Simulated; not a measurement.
Sensitivity of the gradients in AlN with Te replacing N to the input

Cell: a supercell of AlN (wurtzite type, P6_3mc) built from a structure deposited in the COD, with the ions relaxed around the defect (PBE).

Space group P3m1 (No. 156); a = 6.2260, c = 9.9620 Å, γ = 120.00°.

| site | Wyckoff | site symmetry | x | y | z |
| --- | --- | --- | --- | --- | --- |
| Al1 | 1a | 3m. | 0.0001 | 0.0001 | 0.9306 |
| Al2 | 1a | 3m. | 0.0001 | 0.0000 | 0.5070 |
| Al3 | 3d | .m. | 0.0025 | 0.5013 | 0.9982 |
| Al4 | 3d | .m. | 0.9928 | 0.4964 | 0.5050 |
| Al9 | 3d | .m. | 0.1998 | 0.8004 | 0.2721 |
| Al10 | 3d | .m. | 0.1736 | 0.8266 | 0.7414 |
| Al15 | 1c | 3m. | 0.6667 | 0.3334 | 0.2457 |
| Al16 | 1c | 3m. | 0.6668 | 0.3334 | 0.7552 |
| Te | 1a | 3m. | 0.0000 | 0.0000 | 0.1755 |
| N18 | 1a | 3m. | 0.0001 | 0.0001 | 0.7037 |
| N19 | 3d | .m. | 0.9948 | 0.4974 | 0.1879 |
| N20 | 3d | .m. | 0.9921 | 0.4961 | 0.6901 |
| N25 | 3d | .m. | 0.1668 | 0.8333 | 0.4582 |
| N26 | 3d | .m. | 0.1733 | 0.8269 | 0.9277 |
| N31 | 1c | 3m. | 0.6667 | 0.3334 | 0.4381 |
| N32 | 1c | 3m. | 0.6668 | 0.3334 | 0.9424 |

One atom of each set is listed.

Reference run. The numbers come from a DFT calculation (PBE, plane waves and PAW, scalar-relativistic, collinear spin, 420 eV cutoff, Γ-centred 4×4×2 k-points, Fermi–Dirac smearing 0.01 eV). Start moments as typed (μB): 1 on each Te, none on the rest.

(1) The input is changed as follows: `scf.occupations`: {method: fermi_dirac, width: 0.01} → {method: gaussian, width: 1.0}; `scf.max_iter`: not typed → 75. What happens to V_zz (10²¹ V/m²) and η?

Results:

(1) 

```tsv
site	V_zz reference	η reference	V_zz changed	η changed
Al1	4.26	0.00	4.26	0.00
Al2	2.51	0.00	2.49	0.00
Al3	-0.64	0.27	-0.64	0.30
Al4	-0.52	0.23	-0.52	0.24
Al9	-0.37	0.59	0.39	0.19
Al15	1.30	0.00	1.20	0.00
Te	10.31	0.00	9.62	0.00
N18	0.94	0.00	0.93	0.00
N19	-2.63	0.50	-2.68	0.50
N25	-1.30	0.12	-1.34	0.23
N31	-0.22	0.00	-0.21	0.00
N32	-0.33	0.00	-0.35	0.00
```

The largest change of V_zz along a kept axis is on Te, from 10.31 to 9.62. In per cent, |V_zz| changes by -1 to 0 on Al, -7 on Te, +2 on N (all sites that start above 2). On Al9 the largest principal value lies along another axis in the second run, so the two V_zz can't be compared directly. The table leaves out 4 of the 16 sites, with |V_zz| up to 1.77; their tensors move by 0.02 at most along any direction. The statements above cover all sites. The gap closes in the changed run, so its gradients also hang on the k-mesh and the smearing. The absolute magnetisation of the cell goes from 1.0 to 0.0 μB. New warnings: seeded moment not kept. The changed input holds a smearing of electronvolts, so its numbers aren't properties of the crystal.

On the reference run: The defect repeats with the cell of 32 atoms, so it feels its images: sites between two images don't show the values beside a lone defect, and zeros or small values of η there can come from the images' arrangement. Al and N carry a gradient in the pure host already, so the values there aren't the defect's effect alone. The centre was started off its lattice site, so that it could distort. Without spin–orbit coupling the gradients at and beside Te can be off by some per cent, at some sites by more. With a gap of 0.5 eV on this mesh, small gradients can still move by 0.1 × 10²¹ V/m² or more as the k-mesh gets denser. The cell keeps the host's lattice, where the PBE pressure is 19 GPa. The run lost most of its start moments on Te; a state with other moments may lie lower.

Time and hardware: of two timed runs behind this (inputs of 32 atoms), the shorter took 68 s of wall time and the longer 5.5 min, on 4 threads of Arm Neoverse V2. Launch command: `dft run input.yaml --threads 4 --pin off --max-ram 8192MiB --backend cpu --events-out ev --progress --plain --runs-dir out`. The machines were shared, so the times are rough. The program was a development build.
